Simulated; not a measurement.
## Structures of TlSe: which is lowest?

Plane-wave DFT with scalar-relativistic PAW potentials, cutoff 420 eV, Γ-centred meshes chosen by cell and gap, Gaussian smearing with energies taken to zero width. Every cell was relaxed (cell and atoms) in a run of its own, within the symmetry of its start. Functional: PBE+D3(BJ).

Relaxed structures (starts from databases or built by putting these elements on another compound's sites):
A. I4/mcm, 8 atoms in the computed cell, a = 8.014 Å, c = 7.040 Å; sites (symmetry × multiplicity) Tl -42m × 4 + 422 × 4, Se m.2m × 8; start: database
B. I4/mmm, 4 atoms in the computed cell, a = 4.334 Å, c = 11.500 Å; sites (symmetry × multiplicity) Tl 4mm × 4, Se 4mm × 4; start: built

Rank them by energy. Could pressure change the order?

| structure | group | E − E(lowest) (meV/atom) | V (Å³/atom) | gap on mesh (eV) |
| --- | --- | --- | --- | --- |
| A | I4/mcm | 0.0 | 28.26 | 0.00 |
| B | I4/mmm | 57 | 27.00 | 0.00 |

A is lowest, 57 meV/atom under B. B is denser by 1.26 Å³/atom, so pressure favours it: ΔE/ΔV, with ΔE in eV and 1 eV/Å³ = 160.2 GPa, gives about 7 GPa for equal enthalpy if both cells were rigid, a rough figure since the two compress differently. Other structures may lie lower than all of these, and vibrations aren't counted.

Spin-orbit coupling is left out, which matters for the bands of heavy elements. An atom lies near a switch of its D3 coefficient C6 between reference coordination numbers, so the dispersion energy changes steeply there and can make or shift the minimum. For Tl, Pb and Bi spin-orbit coupling shifts energies too.

Of two timed runs behind this (PBE+D3(BJ) cell relaxation; inputs of 4 to 8 atoms), the shorter took 31 s of wall time and the longer 1.9 min, on 1 to 2 threads of Arm Neoverse V1 or Intel Xeon Platinum 8488C (Sapphire Rapids). Launch command of the longer: `dft run input.yaml --threads 1 --pin off --max-ram 2560MiB --backend cpu --events-out ev --progress --plain --runs-dir out`. The hosts were shared, and the program was a development build.
